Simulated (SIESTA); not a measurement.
CaC2 under changes of volume

One of the cells (16.294 Å³/atom); the others are scaled copies at fixed shape and fractional positions:

```
CELL_PARAMETERS angstrom
-1.94711 1.94711 3.22332
1.94711 -1.94711 3.22332
1.94711 1.94711 -3.22332
ATOMIC_POSITIONS crystal
Ca 0.00000 0.00000 0.00000
C 0.40211 0.40211 0.00000
C 0.59789 0.59789 0.00000
```

The cell comes from a database or a generator and needn't be the stable form of this composition.

```yaml
Program: SIESTA 5.4.2
Functional: PBE
Potentials_or_basis: PseudoDojo 0.4 standard (PBE files)
Basis: DZP (energy shift 0.002 Ry; d shell added on Ca)
Grid_cutoff: 800 Ry
Energy_shift: 0.002 Ry
k_mesh: 10 × 10 × 10
Occupations: fermi-dirac, width 0.05 eV
Spin: no spin polarisation
```

| volume (Å³/atom) | energy over the lowest point (meV/atom) | pressure (GPa) | gap on the mesh (eV) | largest force (eV/Å) |
| --- | --- | --- | --- | --- |
| 15.016 | ? | ? | ? | ? |
| 15.335 | 35.04 | 8.8 | 1.28 | 4.755 |
| 15.655 | 19.85 | 6.5 | 1.32 | 4.014 |
| 16.294 | 2.71 | 2.3 | 1.40 | 2.652 |
| 16.613 | 0.00 | 0.5 | 1.43 | 2.028 |
| 16.933 | 0.73 | -1.2 | 1.46 | 1.440 |

What does the run at 15.016 Å³/atom give?

Energy over the lowest point 55.20 meV/atom; pressure 11.4 GPa; gap on the mesh 1.23 eV; largest force 5.545 eV/Å.

Worked out: A Birch-Murnaghan fit of order 3 (a polynomial in V^(-2/3)) to the other rows has its minimum at 16.70 Å³/atom with B0 = V·E''(V) = 88 GPa and B' = 3.7 at fixed shape and positions, which overstates the stiffness. It gives 55.14 meV/atom at 15.016 Å³/atom, against the run's 55.20, and -dE/dV = 11.4 GPa, against 11.4. A straight line through the other rows of the gap, of slope 1.84 eV per unit of ln V, extrapolates to 1.24 eV, against the run's 1.23.

Energies are extrapolated to zero smearing.

Caveats: semicore shells carry a single zeta, which can move pressures by several GPa and volumes by a few percent; the basis of atomic orbitals isn't converged, which shifts pressures, moduli and gaps; forces of over 1 eV/Å show positions far from the minimum, so gaps and moduli don't describe the material at rest.

A mesh can miss the band edges.

Timing: 6 timed runs behind this (PBE single point; inputs of 3 atoms) needed 92 s to 1.9 min of wall time each (median 1.7 min), on one thread of Arm Neoverse V1. Launch command of the longest: `siesta CaC2.fdf > CaC2.out 2>&1`. The hosts were shared with other jobs.
